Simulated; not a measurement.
Born–Oppenheimer molecular dynamics of a 20-atom SrGeO3 cell at 13.28 Å³/atom, computed with an electronic-structure code: Langevin thermostat at 1440 K, 78 steps of 2.0 fs, friction 0.015 1/fs. The run is short and the cell small, so it isn't an equilibrium average.

```yaml
crystal:
  lattice:
    - [6.269044, -0.253356, 0.25161]
    - [-0.253356, 6.78272, -0.039655]
    - [0.25161, -0.039655, 6.265771]
  atoms:
    - { symbol: Sr, position: [0.2098270302, 0.9001364715, 0.0698983532] }
    - { symbol: Sr, position: [0.4901764119, 0.539680386, 0.7900625153] }
    - { symbol: Sr, position: [0.6362452081, 0.1081406487, 0.7093574009] }
    - { symbol: Sr, position: [0.0936836713, 0.7956983004, 0.5626475297] }
    - { symbol: Ge, position: [0.6682004339, 0.5603146908, 0.2681217728] }
    - { symbol: Ge, position: [0.0266339506, 0.3386344384, 0.8956653135] }
    - { symbol: Ge, position: [0.0990241576, 0.3564542155, 0.3805002264] }
    - { symbol: Ge, position: [0.6747746092, 0.9465959821, 0.2392074463] }
    - { symbol: O, position: [0.9885338432, 0.0832335346, 0.4076349711] }
    - { symbol: O, position: [0.2954704881, 0.5133648798, 0.4810670136] }
    - { symbol: O, position: [0.6129110419, 0.7986648365, 0.4773576154] }
    - { symbol: O, position: [0.9188062138, 0.6797904717, 0.1991446487] }
    - { symbol: O, position: [0.0757224064, 0.5868878722, 0.8360892373] }
    - { symbol: O, position: [0.499180219, 0.1127493995, 0.2759978884] }
    - { symbol: O, position: [0.8163468523, 0.4244399032, 0.5089816141] }
    - { symbol: O, position: [0.2793166119, 0.2464374779, 0.6629953309] }
    - { symbol: O, position: [0.5496121237, 0.7169110231, 0.0661087497] }
    - { symbol: O, position: [0.1858028295, 0.3175998479, 0.1131680657] }
    - { symbol: O, position: [0.9042819542, 0.0313666054, 0.9093426528] }
    - { symbol: O, position: [0.7518261978, 0.3370890333, 0.9795939762] }
  symmetry: { detect: false }
basis:
  ecutwfc: 420
  xc_grid: 1
kpoints:
  mp_grid: { grid: [1, 1, 1], shift: [0.25, 0.25, 0.25] }
hamiltonian:
  xc: pbe
scf:
  occupations: { method: fermi_dirac, width: 0.1241 }
  lower_state_search: "off"
  convergence: { dr2_threshold: 1.0e-05 }
output:
  forces: true
  stress: true
md:
  timestep: 2.0
  n_steps: 78
  ensemble: nvt_langevin
  friction: 0.015
  temperature: 1440.0
  initial_velocities: maxwell_boltzmann
  seed: 19281
```

```bash
dft run input.yaml --threads 2 --pin off --max-ram 5120MiB --backend cpu --events-out ev --progress --plain --runs-dir out
```

All numbers below come from an electronic-structure code, DFT PBE, scalar-relativistic, plane waves, PAW.

6 frames, positions in Å (not wrapped into the cell) and forces in eV/Å:

```xyz
20
Lattice="6.269 -0.253 0.252 -0.253 6.783 -0.040 0.252 -0.040 6.266" Properties=species:S:1:pos:R:3:forces:R:3 pbc="T T T" time_fs=0.0 temperature_K=1368 free_energy_over_first_frame_eV=0.000
Sr    1.105    6.049    0.455   -1.730    1.040    0.380
Sr    3.135    3.505    5.052    0.290   -1.610   -2.120
Sr    4.140    0.544    4.600   -0.290    0.150   -1.560
Sr    0.527    5.351    3.517   -0.990    0.830   -0.210
Ge    4.114    3.621    1.826    0.570   -1.750    1.020
Ge    0.307    2.255    5.605    0.700   -2.010   -0.850
Ge    0.626    2.378    2.395   -1.830   -3.490    1.710
Ge    4.051    6.240    1.631    4.540   -0.790   -1.530
O     6.279    0.298    2.800   -1.150    0.620   -0.970
O     1.843    3.388    3.068    1.260    2.820   -2.900
O     3.760    5.243    3.114    0.110   -1.260    0.770
O     5.638    4.370    1.452    1.170    1.480    1.160
O     0.536    3.928    5.235    1.240    1.290   -0.020
O     3.170    0.627    1.850   -2.040    1.310   -0.250
O     5.138    2.652    3.378   -0.190    0.420   -1.200
O     1.855    1.574    4.215   -1.690   -2.270    3.250
O     3.281    4.721    0.524   -0.070    2.470    2.270
O     1.113    2.103    0.743    1.130    0.090   -0.650
O     5.890   -0.052    5.924    1.070   -0.980    0.560
O     4.874    2.057    6.314   -2.120    1.650    1.140
20
Lattice="6.269 -0.253 0.252 -0.253 6.783 -0.040 0.252 -0.040 6.266" Properties=species:S:1:pos:R:3:forces:R:3 pbc="T T T" time_fs=32.0 temperature_K=1894 free_energy_over_first_frame_eV=-2.157
Sr    1.033    6.011    0.580    0.590    2.060   -0.400
Sr    3.217    3.491    4.981   -0.510    0.350   -0.060
Sr    4.033    0.583    4.495    0.250   -0.850   -0.890
Sr    0.365    5.117    3.568   -0.500    2.550   -0.330
Ge    4.220    3.627    1.784   -1.200   -1.570    0.270
Ge    0.407    2.119    5.578    0.250    0.350    3.590
Ge    0.552    2.327    2.466    2.520   -2.220   -1.450
Ge    4.198    6.204    1.552    1.370    2.400    1.270
O     6.344    0.272    2.770   -1.040    0.900    0.200
O     2.113    3.546    2.650   -0.840   -0.770    0.990
O     3.968    5.045    3.195   -0.740    1.510    0.110
O     5.695    4.604    1.671   -0.950    0.460   -1.550
O     0.793    3.950    5.331    0.160   -1.760    0.390
O     3.339    0.771    1.988    0.990   -1.720    0.390
O     5.206    2.816    3.251    0.220   -1.480    0.600
O     1.693    1.332    4.694    1.910    0.320   -1.750
O     3.176    5.147    0.564    1.190   -1.590   -0.790
O     1.268    2.178    0.826   -1.810   -0.400   -1.030
O     6.039   -0.089    5.853   -2.100    1.130    0.810
O     4.780    2.371    6.592    0.230    0.330   -0.360
20
Lattice="6.269 -0.253 0.252 -0.253 6.783 -0.040 0.252 -0.040 6.266" Properties=species:S:1:pos:R:3:forces:R:3 pbc="T T T" time_fs=62.0 temperature_K=1462 free_energy_over_first_frame_eV=-2.199
Sr    1.041    6.132    0.662    4.140    1.010   -0.950
Sr    3.397    3.539    4.958   -1.470    0.050    0.100
Sr    4.021    0.573    4.288   -0.960    0.790    0.590
Sr    0.249    5.159    3.693   -0.080    0.760    0.220
Ge    4.294    3.553    1.863   -1.310    0.290   -1.300
Ge    0.400    1.927    5.701   -0.610    2.470   -1.910
Ge    0.657    2.176    2.535    1.390    1.110    1.310
Ge    4.368    6.199    1.593   -3.970    3.600   -0.530
O     6.125    0.352    2.886    0.140   -1.310   -0.320
O     1.810    3.684    2.464   -0.110   -0.930    1.380
O     3.990    5.344    3.445    0.350   -2.770   -1.080
O     5.546    4.963    1.511    1.160   -4.420    1.470
O     1.012    3.721    5.314   -1.420   -0.320    0.150
O     3.314    0.553    2.053   -0.120   -0.580   -0.740
O     5.202    2.637    3.412    0.120    1.770   -1.590
O     1.685    1.277    4.565   -0.580   -0.300   -0.390
O     3.462    5.004    0.450   -1.110    0.800    1.190
O     1.050    2.060    0.850    1.410   -1.470    0.940
O     5.531    0.234    6.034    1.800   -0.830    0.780
O     4.592    2.437    6.718    1.210    0.280    0.680
20
Lattice="6.269 -0.253 0.252 -0.253 6.783 -0.040 0.252 -0.040 6.266" Properties=species:S:1:pos:R:3:forces:R:3 pbc="T T T" time_fs=94.0 temperature_K=1346 free_energy_over_first_frame_eV=-2.015
Sr    1.171    6.140    0.566    0.030   -2.810    0.990
Sr    3.300    3.667    4.960   -0.190   -1.560    0.460
Sr    4.001    0.621    4.258    0.280    0.010    0.900
Sr    0.266    5.236    3.870   -0.990    0.160   -1.430
Ge    4.227    3.599    1.913    2.310   -0.060   -0.700
Ge    0.397    1.960    5.788   -1.770   -2.460    1.960
Ge    0.730    2.068    2.680   -0.560    0.500   -0.840
Ge    4.325    6.233    1.683    1.350   -1.600   -3.580
O     6.023    0.105    2.601   -0.340    1.240    1.940
O     1.680    3.614    2.901    1.250   -1.860   -1.930
O     3.975    4.922    3.139   -1.120    1.320    1.540
O     5.735    4.547    1.636    0.050    1.220   -1.090
O     0.904    3.428    5.211    0.310    2.850    0.970
O     3.113    0.205    2.198   -1.060    1.430    0.790
O     5.327    2.806    3.367   -0.850   -2.350    0.440
O     1.176    1.105    4.208    0.720   -0.390    1.070
O     3.353    5.112    0.353    0.360    0.100    1.260
O     1.305    1.472    0.795    0.130    4.210    0.860
O     5.606    0.042    6.356    0.680    1.070   -2.420
O     4.719    2.433    6.856   -0.560   -1.020   -1.180
20
Lattice="6.269 -0.253 0.252 -0.253 6.783 -0.040 0.252 -0.040 6.266" Properties=species:S:1:pos:R:3:forces:R:3 pbc="T T T" time_fs=124.0 temperature_K=1262 free_energy_over_first_frame_eV=-1.876
Sr    1.189    6.048    0.587   -0.070    0.830    0.330
Sr    3.242    3.637    4.988   -0.400   -1.060   -0.220
Sr    3.938    0.770    4.391   -0.060   -1.380   -0.890
Sr    0.255    5.320    3.834   -0.510    0.070   -0.580
Ge    4.273    3.686    1.868   -1.770   -5.020    1.000
Ge    0.254    1.999    6.010    1.000    0.740   -0.840
Ge    0.758    2.043    2.776   -0.210   -1.030    0.410
Ge    4.287    6.028    1.593   -0.140    5.700    0.730
O     5.775    0.381    2.563   -0.210   -1.610   -0.190
O     2.158    3.221    2.743    0.190    0.740    1.670
O     3.823    4.991    3.164    1.260   -0.450    0.210
O     5.717    4.612    1.646    0.470    0.740    0.270
O     0.924    3.753    5.568   -0.320   -0.750   -0.920
O     2.884    0.069    2.307    1.040    0.300   -0.610
O     5.201    2.558    3.618    1.270    1.680   -1.390
O     1.094    1.033    4.406    1.460    2.130   -0.570
O     3.381    5.080    0.401   -0.180   -1.510    0.620
O     1.364    1.961    1.033   -2.190   -1.370   -2.460
O     5.694   -0.194    5.888   -0.510    1.150    2.670
O     4.766    2.375    6.676   -0.120    0.090    0.750
20
Lattice="6.269 -0.253 0.252 -0.253 6.783 -0.040 0.252 -0.040 6.266" Properties=species:S:1:pos:R:3:forces:R:3 pbc="T T T" time_fs=156.0 temperature_K=1177 free_energy_over_first_frame_eV=-3.617
Sr    1.165    5.974    0.613   -0.140    0.180   -0.050
Sr    3.203    3.480    5.094   -0.590    1.180   -0.100
Sr    3.915    0.849    4.405    0.900   -1.980   -1.220
Sr    0.159    5.346    3.755   -0.430   -0.070   -0.010
Ge    4.261    3.410    1.881   -0.550    2.190    1.350
Ge    0.174    2.033    5.998    0.130    1.480   -0.650
Ge    0.818    1.931    2.826    0.400    1.910    0.080
Ge    4.215    6.149    1.653    0.710   -0.610    0.850
O     5.805    0.435    2.761   -0.140   -1.560    1.170
O     2.432    3.177    2.942    0.490   -1.150   -1.450
O     4.113    5.104    3.425   -1.550    0.490    1.280
O     5.558    4.836    1.676    0.650   -1.780   -0.330
O     0.588    3.840    5.515    0.610   -0.880    0.060
O     2.943    0.246    2.227    0.560   -0.220   -0.430
O     5.649    2.819    3.452   -1.240   -0.060   -0.440
O     1.447    1.522    4.567   -0.860   -1.640    0.590
O     3.337    4.663    0.708   -0.500    1.560    1.090
O     1.033    2.031    1.066    1.560   -0.210   -1.220
O     5.670   -0.101    6.301   -0.020    1.210   -0.950
O     4.669    2.210    6.707    0.020   -0.030    0.410
```

Over the second half the temperature averages 1398 K and the pressure (kinetic part included, positive in compression) 5.7 GPa. Mean square displacements at the end: Ge 0.12 Å², O 0.18 Å², Sr 0.12 Å² (from the start of this run, the atoms' common shift taken off).

One k point is coarse for so small a cell, so forces and above all the pressure are rough.

Time: 8.6 min on 2 threads of AMD EPYC (Zen 3), on a shared host, peak memory 0.5 GiB.